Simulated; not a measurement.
**In2O3: Ti on an In site**

All numbers are calculated (PBEsol, collinear spin where a state has unpaired electrons to hold, no spin-orbit coupling; PAW set soft_2, 420 eV, k-mesh 2×2×2 shifted by half a step), not measured.

The relaxed host crystal (Kohn–Sham gap 1.11 eV over the whole zone):

```yaml
crystal:
  lattice:
    - [2.75622, 1.59130, 4.84570]
    - [-2.75622, 1.59130, 4.84570]
    - [0.00000, -3.18261, 4.84570]
  atoms:
    - { symbol: In, position: [0.64255, 0.64255, 0.64255] }
    - { symbol: In, position: [0.85745, 0.85745, 0.85745] }
    - { symbol: In, position: [0.35745, 0.35745, 0.35745] }
    - { symbol: In, position: [0.14255, 0.14255, 0.14255] }
    - { symbol: O, position: [0.04586, 0.75000, 0.45414] }
    - { symbol: O, position: [0.75000, 0.45414, 0.04586] }
    - { symbol: O, position: [0.45414, 0.04586, 0.75000] }
    - { symbol: O, position: [0.95414, 0.25000, 0.54586] }
    - { symbol: O, position: [0.54586, 0.95414, 0.25000] }
    - { symbol: O, position: [0.25000, 0.54586, 0.95414] }
```

Supercell of 40 atoms, rows of the matrix [[-1,1,1],[1,-1,1],[1,1,-1]] times the cell vectors; Ti on an In site at (0.643, 0.643, 0.643) in fractions of the cell above. Atoms are relaxed at the host's cell; charged cells sit in a uniform background.

Distances from the Ti atom (Å), by shell of the perfect crystal:

| shell | perfect crystal | charge +1 | charge 0 |
| --- | --- | --- | --- |
| 3 O | 2.13 | 1.89 | 1.89 |
| 3 O | 2.26 | 2.15 | 2.16 |
| 1 In | 3.12 | 3.13 | 3.13 |
| 3 In | 3.26 | 3.25 | 3.25 |

| charge | moment of the cell (μB) | moment on Ti (μB) | gap of the cell on the mesh (eV) | carriers |
| --- | --- | --- | --- | --- |
| +1 | 0.00 | 0.00 | 2.55 | none in the bands |
| 0 | 0.00 | 0.00 | 0.00 | in a band of the host or near its edge |

On this mesh the host's own supercell has a gap of 2.53 eV.

At charge 0 a carrier lies in a band of the host or at its edge (levels aligned by the semicore states), so it isn't shown to be bound to the defect (semilocal functionals spread carriers too far and can miss a bound one), and no level is taken from that state.

No formation energy is given for the neutral state, since the neutral cell holds a carrier in a band.

No transition between neighbouring charges can be given. At the conduction band bottom the charges +1 and 0 tie once band filling is counted. Lowest charge for a Fermi level at the valence band top: +1, at mid gap: +1 (among the charges +1, 0). With the Fermi level at the valence band top the state +1 costs -5.86 eV, and -5.30 eV with the Fermi level at mid gap, which lies 0.56 eV above the valence band top; atoms are taken from and to the elements' standard states, where compounds of them would form first, so a negative cost isn't reached.

Relaxed cell at charge +1:

```
In2O3 Ti_In charge 1
1.0
    -5.5124   -3.1826    4.8457
     5.5124   -3.1826    4.8457
     0.0000    6.3652    4.8457
Ti In O
1 15 24
Direct
  0.6440 0.6440 0.6440
  0.1422 0.1432 0.6416
  0.1432 0.6416 0.1422
  0.6416 0.1422 0.1432
  0.8593 0.8593 0.8593
  0.3586 0.3594 0.8543
  0.3594 0.8543 0.3586
  0.8543 0.3586 0.3594
  0.3578 0.3578 0.3578
  0.8576 0.8579 0.3590
  0.8579 0.3590 0.8576
  0.3590 0.8576 0.8579
  0.1430 0.1430 0.1430
  0.6397 0.6447 0.1364
  0.6447 0.1364 0.6397
  0.1364 0.6397 0.6447
  0.6019 0.2480 0.3987
  0.1035 0.7486 0.4011
  0.1021 0.2500 0.8969
  0.6050 0.7474 0.8872
  0.2480 0.3987 0.6019
  0.7474 0.8872 0.6050
  0.7486 0.4011 0.1035
  0.2500 0.8969 0.1021
  0.3987 0.6019 0.2480
  0.8969 0.1021 0.2500
  0.8872 0.6050 0.7474
  0.4011 0.1035 0.7486
  0.4271 0.7372 0.6009
  0.8946 0.2483 0.6037
  0.8952 0.7469 0.1061
  0.3985 0.2527 0.0996
  0.6009 0.4271 0.7372
  0.1061 0.8952 0.7469
  0.0996 0.3985 0.2527
  0.6037 0.8946 0.2483
  0.7372 0.6009 0.4271
  0.2527 0.0996 0.3985
  0.2483 0.6037 0.8946
  0.7469 0.1061 0.8952
```

Caveats: at charge 0: net starting moment lost, the odd electron ends without a moment, so a state with one unpaired electron may lie lower; semilocal functionals make gaps too small, which shifts levels too; small supercell, so energies and levels can be off by tenths of an eV; the atoms kept the symmetry of the start, so a distorted state could lie lower; the program doubts the potential alignment, as is usual in cells this small.

Cost: 6 of the runs behind this needed 2.6 s to 3.2 min of wall time each (median 26 s), on 8 threads of Arm Neoverse V1. Of these: PBEsol single point (40 atoms), 2.6 s; PBEsol cell relaxation (10 atoms), 12 s; PBEsol relaxation (2 runs, 40 atoms), 40 s to 3.2 min each; PBEsol phonon run, 2.8 min. Launch command: `dft run input.yaml --threads 8 --pin off --max-ram 16384MiB --backend cpu --events-out ev --progress --plain --runs-dir out`. The times give a sense of scale, and aren't a controlled comparison. The machines were shared, so the times are rough. The program was a development build.
